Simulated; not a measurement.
The cell is a 10-atom cell of AlBO3 (R-3c) from a materials database; cell and atoms were relaxed with r2SCAN. It is trigonal, R-3c (No. 167); conventional cell a = 4.465 Å, c = 13.752 Å, 7.91 Å³ an atom. Al is surrounded by 6 O at 1.92 Å; B is surrounded by 3 O at 1.38 Å; O is surrounded by 1 B at 1.38 Å and 2 Al at 1.92 Å.

```cif
data_structure
_symmetry_space_group_name_H-M 'R-3c:H'
_symmetry_Int_Tables_number 167
_cell_length_a 4.4647
_cell_length_b 4.4647
_cell_length_c 13.7516
_cell_angle_alpha 90.000
_cell_angle_beta 90.000
_cell_angle_gamma 120.000
_cell_volume 237.39
loop_
_atom_site_label
_atom_site_type_symbol
_atom_site_symmetry_multiplicity
_atom_site_Wyckoff_symbol
_atom_site_fract_x
_atom_site_fract_y
_atom_site_fract_z
_atom_site_occupancy
Al1 Al 6 b 0.66667 0.33333 0.33333 1
B1 B 6 a 0.00000 0.00000 0.25000 1
O1 O 18 e 0.00000 0.69149 0.25000 1
```

The questions ask for values computed with a plane-wave code on this geometry. The values are computed, spin-unpolarised, and not measurements.

Problem. What gap does r2SCAN give, and where are the band edges?

Solution. The r2SCAN gap is indirect, 6.85 eV (Γ to Γ–T (0.47 of the way from Γ)), below the direct gap of 6.96 eV at Γ–T (0.30 of the way from Γ).

Problem. What does PBE give for the gap (8×8×8 mesh)?

Solution. With PBE the valence top lies at Γ and the conduction bottom at Γ–T (0.50 of the way from Γ), 5.96 eV higher; the smallest vertical gap, at Γ–T (0.30 of the way from Γ), is 6.08 eV. The gap differs by -0.89 eV from r2SCAN's.

Problem. Estimate the gap with HSE06 on 4×4×4.

Solution. With HSE06 the valence top lies at Γ and the conduction bottom at Γ–T (0.47 of the way from Γ), 7.94 eV higher; the smallest vertical gap, at Γ–T (0.30 of the way from Γ), is 8.06 eV. The gap differs by +1.09 eV from r2SCAN's.

Problem. What does PBE0 give for the gap (4×4×4 mesh)?

Solution. PBE0 gives an indirect gap of 8.72 eV, from Γ to Γ–T (0.47 of the way from Γ); the least direct gap is 8.84 eV at Γ–T (0.30 of the way from Γ). The gap differs by +1.87 eV from r2SCAN's.

Problem. What are ε∞ and the Born charges with r2SCAN?

Solution. The clamped-ion dielectric constant comes out as 3.12 along x and y, 2.87 along z. Born charges, averaged over directions: Al +3.17, B +2.27, O -1.81 e.

Where an edge lies off the special points, it is a point of the mesh or the k point where a search put PBE's edge or least direct gap, reused for the other functionals, whose own edges may lie a little apart.

The meshes of the hybrids are coarse, so their gaps aren't converged to the digits shown.

Timing: 7 timed runs behind this (inputs of 10 atoms) took 8.8 s to 3.1 min of wall time each (median 55 s), on 4 threads of Intel Xeon at 2.5 GHz (Skylake/Cascade Lake). Among them: PBE band structure, 8.8 s; r2SCAN single point, 16 s; PBE relaxation, 34 s; r2SCAN relaxation, 55 s; PBE0 single point, 2.5 min; HSE06 single point, 3.1 min. Launch command: `dft run input.yaml --threads 4 --pin off --max-ram 6451MiB --backend cpu --events-out ev --progress --plain --runs-dir out`. The times give a sense of scale, and aren't a controlled comparison. The hosts were shared, so the times are rough. The program was a development build.
